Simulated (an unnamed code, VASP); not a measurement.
## HfO2 in VASP and in the unnamed code

The input INCAR:

```
  PREC = Accurate
  ENCUT = 600
  EDIFF = 1E-6
  ISMEAR = -1
  SIGMA = 0.05
  LREAL = False
  LASPH = True
  NELM = 60
  ALGO = Normal
  ISIF = 3
  LWAVE = False
  LCHARG = False
  GGA = RE
  IBRION = 2
  NSW = 60
  EDIFFG = -0.02
```

File KPOINTS:

```
regular mesh
0
Gamma
  5 5 5
```

File POSCAR:

```
HfO2
1.0
    5.1180000000      0.0000000000      0.0000000000
    0.0000000000      5.1857000000      0.0000000000
   -0.8586630598      0.0000000000      5.2138671406
Hf O
4 8
Direct
    0.2755000000      0.4603000000      0.7080000000
    0.7245000000      0.9603000000      0.7920000000
    0.7245000000      0.5397000000      0.2920000000
    0.2755000000      0.0397000000      0.2080000000
    0.0742000000      0.1684000000      0.8467000000
    0.9258000000      0.6684000000      0.6533000000
    0.9258000000      0.8316000000      0.1533000000
    0.0742000000      0.3316000000      0.3467000000
    0.4487000000      0.7419000000      0.9801000000
    0.5513000000      0.2419000000      0.5199000000
    0.5513000000      0.2581000000      0.0199000000
    0.4487000000      0.7581000000      0.4801000000
```

The input input.yaml:

```yaml
crystal:
  lattice:
    - [5.118, 0.0, 0.0]
    - [0.0, 5.1857, 0.0]
    - [-0.8586630598, 0.0, 5.2138671406]
  atoms:
    - { symbol: Hf, position: [0.2755, 0.4603, 0.708] }
    - { symbol: Hf, position: [0.7245, 0.9603, 0.792] }
    - { symbol: Hf, position: [0.7245, 0.5397, 0.292] }
    - { symbol: Hf, position: [0.2755, 0.0397, 0.208] }
    - { symbol: O, position: [0.0742, 0.1684, 0.8467] }
    - { symbol: O, position: [0.9258, 0.6684, 0.6533] }
    - { symbol: O, position: [0.9258, 0.8316, 0.1533] }
    - { symbol: O, position: [0.0742, 0.3316, 0.3467] }
    - { symbol: O, position: [0.4487, 0.7419, 0.9801] }
    - { symbol: O, position: [0.5513, 0.2419, 0.5199] }
    - { symbol: O, position: [0.5513, 0.2581, 0.0199] }
    - { symbol: O, position: [0.4487, 0.7581, 0.4801] }
hamiltonian:
  xc: revpbe
  pseudopotentials: { kind: paw }
kpoints:
  mp_grid: { grid: [5, 5, 5] }
scf:
  occupations: { method: fermi_dirac, width: 0.05 }
output:
  forces: true
  stress: true
  write_density: true
  write_potential: true
  elf: true
  volumetric_format: npy
relax:
  f_tol: 0.01
  max_steps: 40
  cell: { stress_tol: 0.05 }
```

Alike in both runs: task relaxation of cell and atoms; functional revPBE; k mesh 5 × 5 × 5; occupations fermi-dirac, width 0.05 eV; no spin polarisation.

```csv
,VASP,unnamed code
version,VASP 6.6.1,unnamed code
potentials or method,"VASP PAW PBE potentials, release 64 (Hf_pv, O)",unnamed-code PAW
plane-wave cutoff (eV),600,420
valence electrons in the cell,88,152
```

```tsv
	VASP	unnamed code	unnamed code less VASP
gap on the k mesh at the Fermi level, each at its own relaxed structure (eV)	4.13	4.15	+0.014
relaxed volume (Å³/atom)	11.85	12.03	+0.178
relaxed cell length with the largest relative difference (Å)	5.356	5.388	+0.0319
energy change over the relaxation (meV/atom)	-8	-16	-8.1
```

The two sets of potentials don't hold the same shells in valence.

Caveats: spin-orbit coupling is left out, which moves the levels of the heavy elements; the PAW data sets were made with another functional, which shifts forces and pressure a little (VASP); an odd mesh through Γ misses points on the zone boundary, where band edges often lie (VASP); odd divisions of the mesh miss points on the zone boundary, where band edges often lie, so the gap on the mesh can be too wide (unnamed code); the plane-wave basis is chosen anew once the cell has moved, so the energies of steps on either side of that aren't comparable (unnamed code); the pressure holds a Pulay correction of +0.7 GPa for the finite cutoff (unnamed code); the PAW data sets come from PBE, with cores solved anew for the run's functional, which leaves a small shift of forces and pressure (unnamed code). revPBE gives volumes clearly too large for solids.

Cost of the runs:

|  | VASP | unnamed code |
| --- | --- | --- |
| wall time | not given | 189 s |
| run on | 1 core | 4 threads |
| processor | Intel Xeon 6975P-C (Granite Rapids) | Intel Xeon at 2.5 GHz (Skylake/Cascade Lake) |
| launch command | `mpirun -np 1 vasp_std > vasp.out` | `dft run input.yaml --threads 4 --pin off --max-ram 11264MiB --backend cpu --events-out ev --progress --plain --runs-dir out` |

Each time is that of a single run on a host shared with other jobs, which can slow it. The unnamed code's time covers its whole relaxation, of 9 steps. The unnamed code was a development build. These times show the scale of the cost.
